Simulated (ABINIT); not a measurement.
Crystal: Cr.

```
Cr
1.0
     2.71400    0.00000    0.00000
    -1.35700    2.35039    0.00000
     0.00000    0.00000    4.41000
Cr
2
Cartesian
  1.3570 0.7835 3.3075
  0.0000 1.5669 1.1025
```

This isn't the form of Cr at room conditions, which is bcc.

Base run:

* Program: ABINIT 10.8.3 (patched build)
* Functional: BLYP
* Potentials or basis: JTH PAW PBE v2.0
* Cutoff: 762 eV
* k mesh: 9 × 9 × 5
* Occupations: fermi-dirac, width 0.05 eV
* Spin: collinear spin, ferromagnetic start
* Starting moments: [3.0, 3.0] μB

Its results: band gap on the k mesh none (metal or under the smearing width); pressure -20.0 GPa; net moment 1.17 μB per cell; site moments Cr +0.52 μB.

Q: The run is repeated on the same cell with these changes: functional from BLYP to LDA. What comes out?

A: Band gap on the k mesh none (metal or under the smearing width); pressure -38.1 GPa; net moment 0.75 μB per cell; site moments Cr +0.32 μB.

LDA binds more tightly than BLYP, so the same cell stands under less pressure.

Caveats: the PAW data sets were made with another functional, which shifts forces and pressure a little; the pressure on the cell as given is tens of GPa (some runs).

Wall times with 2 atoms in the input: LDA band structure, 3.8 min; BLYP band structure, 4.2 min. They ran on one thread of Arm Neoverse V2. Launch command: `abinit run.abi > log 2>&1`. This isn't a like-for-like benchmark. The hosts were shared, so the times are rough.
